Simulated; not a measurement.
**AuCl (I4_1/amd): the band gap by level of theory**

All numbers come from a plane-wave code. Calculated for a static, non-magnetic cell.

AuCl (I4_1/amd) from a database of computed structures, relaxed with r2SCAN+rVV10. It is tetragonal, I4_1/amd (No. 141); conventional cell a = 6.724 Å, c = 8.587 Å, 24.26 Å³ an atom. Around Au lie 2 Cl at 2.31 Å; around Cl lie 2 Au at 2.31 Å.

```xyz
8
Lattice="-3.3619 3.3619 4.2936 3.3619 -3.3619 4.2936 3.3619 3.3619 -4.2936" Properties=species:S:1:pos:R:3 pbc="T T T"
Au    1.6809    3.3619    3.2202
Au    0.0000    5.0428    1.0734
Au    0.0000    1.6809    1.0734
Au   -1.6809    3.3619    3.2202
Cl    0.0000    0.0000    5.9306
Cl    0.0000    0.0000    2.6566
Cl    3.3619    0.0000    3.7838
Cl    3.3619    0.0000    0.5098
```

Relaxed lattice by functional, symmetry kept:
```
  functional  k mesh  a (Å)  c (Å)  volume (Å³/atom)
  PBE-D3(BJ)   6×6×6  6.834  8.510             24.84
r2SCAN+rVV10   6×6×6  6.724  8.587             24.26
```

Band edges at fixed r2SCAN+rVV10 geometry:
```json
{"level": "PBE", "k mesh": "6×6×6", "gap (eV)": "1.38", "kind": "direct", "edges": "Γ", "least direct gap (eV)": "1.38", "rough cost": "50 core-seconds"}
{"level": "PBE+SOC", "k mesh": "6×6×6", "gap (eV)": "1.03", "kind": "direct", "edges": "Γ", "least direct gap (eV)": "1.03", "rough cost": "5 core-minutes"}
{"level": "r2SCAN", "k mesh": "6×6×6", "gap (eV)": "1.78", "kind": "direct", "edges": "Γ", "least direct gap (eV)": "1.78", "rough cost": "60 core-seconds"}
{"level": "HSE06", "k mesh": "4×4×4", "gap (eV)": "2.14", "kind": "direct", "edges": "Γ", "least direct gap (eV)": "2.14", "rough cost": "12 core-minutes"}
{"level": "PBE0", "k mesh": "4×4×4", "gap (eV)": "2.76", "kind": "direct", "edges": "Γ", "least direct gap (eV)": "2.76", "rough cost": "13 core-minutes"}
```
PBE: smearing of 0.02 eV; the others have fixed occupations.
Wave cutoffs: 420 eV, 500 eV (r2SCAN).
Costs come from shared machines and give only the order; PBE's includes the band path. The runs had 4 threads of Arm Neoverse V1, with other jobs on the host.

With HSE06 the gap is 2.14 eV and direct, at Γ. Spin-orbit coupling changes the PBE gap by -0.345 eV, to 1.03 eV.

r2SCAN covers 52 % of the step from PBE to HSE06, while HSE06 needs about 13 times r2SCAN's rough cost (on a coarser mesh). Spin-orbit coupling moves the least or the direct gap by up to 0.34 eV, so it has to be included where a tenth of an eV counts. All these functionals give a gap of the same kind, direct.

r2SCAN (ground state on 4×4×4): The clamped-ion dielectric constant comes out as 5.21 along x and y, 5.29 along z. Born charges, averaged over directions: Au +0.74, Cl -0.74 e.

Only the levels marked +SOC include spin-orbit coupling.
